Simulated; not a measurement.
ZnSnO3: Sr on a Sn site

These are results of an electronic-structure code, DFT PBE, scalar-relativistic, plane waves, PAW, not measurements. (420 eV cutoff, 2×2×2 k-mesh, shifted by half a step, Gaussian smearing of 0.01 eV, collinear spin in charge -1 alone)

Host crystal, relaxed:

```cif
data_structure
_symmetry_space_group_name_H-M 'P 1'
_symmetry_Int_Tables_number 1
_cell_length_a 5.6524
_cell_length_b 5.6524
_cell_length_c 5.6524
_cell_angle_alpha 56.403
_cell_angle_beta 56.403
_cell_angle_gamma 56.403
_cell_volume 117.07
loop_
_atom_site_label
_atom_site_type_symbol
_atom_site_fract_x
_atom_site_fract_y
_atom_site_fract_z
_atom_site_occupancy
Zn1 Zn 0.28340 0.28340 0.28340 1
Zn2 Zn 0.78340 0.78340 0.78340 1
Sn1 Sn 0.00186 0.00186 0.00186 1
Sn2 Sn 0.50186 0.50186 0.50186 1
O1 O 0.89330 0.21338 0.60666 1
O2 O 0.60666 0.89330 0.21338 1
O3 O 0.21338 0.60666 0.89330 1
O4 O 0.10666 0.71338 0.39330 1
O5 O 0.71338 0.39330 0.10666 1
O6 O 0.39330 0.10666 0.71338 1
```

Supercell of 40 atoms, rows in host cell vectors: -1 1 1; 1 -1 1; 1 1 -1. Atoms relax at the host's cell from a start displaced at random by 0.05 Å near the defect, so other minima may exist. The cell is small, so energies carry finite-size errors of tenths of an eV. The host's Kohn–Sham gap is 1.10 eV. Atoms are taken from and returned to the elements' standard states. Charged cells are corrected for image charges with the computed static dielectric tensor (mean 18.6) and aligned with the host's potential at far atoms (alignment terms reach 0.11 eV; the program doubts the alignment in some charges, where it is up to 0.11 eV). No band-filling term is added, and the Fermi level counts from the host's valence band top.

Defect: Sr on a Sn site at (0.002, 0.002, 0.002) of the host cell.

What is the formation energy of the neutral defect?

1.85 eV.

Does the neutral defect carry a moment, and how do its surroundings relax?

The neutral run had no spin polarisation, so a moment wasn't tested. The nearest neighbours before are 3 O at 2.07 Å, 3 O at 2.13 Å; after relaxation the atoms near the site are 3 O at 2.30 Å, 3 O at 2.48 Å; the largest move is 0.39 Å.

Charges 0, -1, -2 were computed. Which is stable where in the gap?

Among the charges computed the stable one is 0 at the valence band top, changing to -1 at 0.16 eV, changing to -2 at 0.62 eV. In charge 0, -1 the cell has partly filled bands: a level of the defect may be part filled, the carrier may sit in the host's bands, or levels may cross between the k points, so transitions that involve it are doubtful. Levels between neighbouring charges: (0/-1) 0.16 eV, (-1/-2) 0.62 eV.

Cost: 8 of the runs behind this needed 2.9 s to 3 min of wall time each (median 26 s), on 1 to 4 threads of Arm Neoverse V2 or Intel Xeon 6975P-C (Granite Rapids), where recorded. Among them: PBE single point, 13 s on 4 threads; PBE relaxation (3 runs), 60 s to 3 min each on 4 threads. Launch command of the longest: `dft run input.yaml --threads 4 --pin off --max-ram 10240MiB --backend cpu --events-out ev --progress --plain --runs-dir out`. This isn't a like-for-like benchmark. Some machines were shared with other jobs. The program was a development build.
